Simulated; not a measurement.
Wanted: the native input for a run.

```
Task                : single point
Functional          : PBEsol
Potentials or basis : all-electron LAPW, scalar-relativistic
Cutoff              : 252 eV (chosen from the basis error)
Basis error allowed : 0.001 eV/atom
k mesh              : 8 × 8 × 8
Occupations         : fermi-dirac, width 0.05 eV
Spin                : no spin polarisation
```

MnAu:

```
CELL_PARAMETERS angstrom
3.20776 0.00000 0.00000
0.00000 3.20776 0.00000
0.00000 0.00000 3.20776
ATOMIC_POSITIONS crystal
Au 0.00000 0.00000 0.00000
Mn 0.50000 0.50000 0.50000
```

The cell comes from a database or a generator and needn't be the stable form of this composition.

The input as run:

input.yaml

```yaml
crystal:
  lattice:
    - [3.20775807, 0.0, 0.0]
    - [0.0, 3.20775807, 0.0]
    - [0.0, 0.0, 3.20775807]
  atoms:
    - { symbol: Au, position: [0.0, 0.0, 0.0] }
    - { symbol: Mn, position: [0.5, 0.5, 0.5] }
kpoints:
  mp_grid: { grid: [8, 8, 8] }
scf:
  occupations: { method: fermi_dirac, width: 0.05 }
hamiltonian:
  xc: pbesol
  pseudopotentials: { kind: all_electron, lapw: { basis_error: 0.001 } }
output:
  forces: true
  stress: true
  eigenvalues: true
```

Potentials or basis: all-electron LAPW, scalar-relativistic.

Launch:

```sh
$ dft run input.yaml --threads 2 --pin off --max-ram 6144MiB --backend cpu --events-out ev --progress --plain --runs-dir out
```

Results of the run:

| Quantity | Value |
| --- | --- |
| Pressure | -24.5 GPa |
| Band gap on the k mesh | none (metal or under the smearing width) |

It took 6.5 s on 2 threads of Arm Neoverse V2 (shared host), peak memory 0.34 GiB.
